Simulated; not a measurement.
Molecular dynamics on a 1×1×1 supercell (4 atoms) of AgAsSe2 (R-3m), relaxed with r2SCAN. Forces come from PBEsol in a PAW code: a Langevin thermostat at fixed volume, 800 K, steps of 3 fs. Computed, non-magnetic; the trajectory is short and the cell small, so nothing here is a converged average.

```yaml
crystal:
  lattice:
    - [1.9473689274, 1.1243139744, 6.5298264522]
    - [-1.9473689274, 1.1243139744, 6.5298264522]
    - [0.0, -2.2486279489, 6.5298264522]
  atoms:
    - { symbol: Ag, position: [0.5, 0.5, 0.5] }
    - { symbol: As, position: [0.0, 0.0, 0.0] }
    - { symbol: Se, position: [0.2544947237, 0.2544947237, 0.2544947237] }
    - { symbol: Se, position: [0.7455052763, 0.7455052763, 0.7455052763] }
kpoints:
  mp_grid: { grid: [4, 4, 4] }
hamiltonian:
  xc: pbesol
scf:
  occupations: { method: fermi_dirac, width: 0.069 }
md:
  ensemble: nvt_langevin
  temperature: 800
  timestep: 3.0
  n_steps: 40
  initial_velocities: maxwell_boltzmann
  seed: 2252
```

Run as `dft run input.yaml --threads 4 --pin off --max-ram 3686MiB --backend cpu --events-out ev --progress --plain --runs-dir out`. It took 2.4 min on 4 threads of Arm Neoverse N1, on a shared host, load about 0.7 per core; peak host memory 0.5 GiB.

| step | t (fs) | T (K) | free energy F from step 0 (meV/atom) | kinetic energy (meV/atom) | largest force (eV/Å) |
| --- | --- | --- | --- | --- | --- |
| 0 | 0 | 600 | 0.0 | 77.6 | 0.29 |
| 1 | 3 | 715 | 0.4 | 92.5 | 0.35 |
| 2 | 6 | 742 | 1.4 | 95.9 | 0.41 |
| 3 | 9 | 657 | 3.0 | 84.9 | 0.47 |
| 4 | 12 | 699 | 5.8 | 90.4 | 0.55 |
| 5 | 15 | 686 | 9.6 | 88.6 | 0.64 |
| 6 | 18 | 656 | 13.9 | 84.8 | 0.74 |
| 7 | 21 | 664 | 19.0 | 85.8 | 0.88 |
| 8 | 24 | 816 | 25.4 | 105.5 | 1.02 |
| 9 | 27 | 868 | 33.4 | 112.2 | 1.16 |
| 10 | 30 | 865 | 42.6 | 111.8 | 1.29 |
| 11 | 33 | 816 | 52.5 | 105.4 | 1.40 |
| 12 | 36 | 702 | 62.1 | 90.8 | 1.49 |
| 13 | 39 | 804 | 71.1 | 103.9 | 1.55 |
| 14 | 42 | 906 | 80.7 | 117.1 | 1.60 |
| 15 | 45 | 841 | 92.2 | 108.7 | 1.67 |
| 16 | 48 | 778 | 103.9 | 100.5 | 1.75 |
| 17 | 51 | 611 | 114.2 | 79.0 | 1.82 |
| 18 | 54 | 535 | 123.6 | 69.2 | 1.88 |
| 19 | 57 | 559 | 132.0 | 72.2 | 1.92 |
| 20 | 60 | 653 | 139.3 | 84.4 | 1.96 |
| 21 | 63 | 700 | 144.1 | 90.4 | 2.02 |
| 22 | 66 | 602 | 145.6 | 77.9 | 2.10 |
| 23 | 69 | 583 | 144.5 | 75.3 | 2.14 |
| 24 | 72 | 691 | 140.4 | 89.3 | 2.14 |
| 25 | 75 | 765 | 133.8 | 98.9 | 2.09 |
| 26 | 78 | 806 | 125.6 | 104.2 | 2.05 |
| 27 | 81 | 793 | 114.9 | 102.5 | 1.94 |
| 28 | 84 | 781 | 103.0 | 100.9 | 1.77 |
| 29 | 87 | 783 | 92.7 | 101.2 | 1.58 |
| 30 | 90 | 768 | 83.7 | 99.2 | 1.40 |
| 31 | 93 | 1138 | 74.3 | 147.1 | 1.22 |
| 32 | 96 | 1418 | 65.2 | 183.3 | 1.15 |
| 33 | 99 | 1633 | 57.4 | 211.0 | 1.11 |
| 34 | 102 | 1812 | 52.4 | 234.2 | 1.07 |
| 35 | 105 | 1654 | 50.3 | 213.8 | 1.04 |
| 36 | 108 | 1689 | 50.0 | 218.4 | 1.13 |
| 37 | 111 | 1678 | 51.2 | 216.9 | 1.35 |
| 38 | 114 | 1461 | 54.4 | 188.8 | 1.58 |
| 39 | 117 | 1529 | 58.5 | 197.7 | 1.80 |
| 40 | 120 | 1369 | 63.2 | 177.0 | 2.00 |

The temperature starts at 600 K, is lowest at step 18 (535 K, 54 fs) and ends at 1369 K. The first value is 3/4 of the setting, since velocities are drawn without the motion of the centre of mass and T is counted over all atoms. By the last step the atoms have moved 0.23 Å in the root mean square, the drift of the whole cell taken out, 0.32 Å at most.

Positions (Å) and forces (eV/Å) at step 40:
```
Ag   0.292  -0.099   9.966     0.025   0.030  -0.132
As   0.296  -0.022   0.096    -0.946  -0.729  -0.758
Se   0.066  -0.279   5.142    -0.088  -0.003  -0.684
Se  -0.081  -0.405  14.608     1.008   0.702   1.574
```
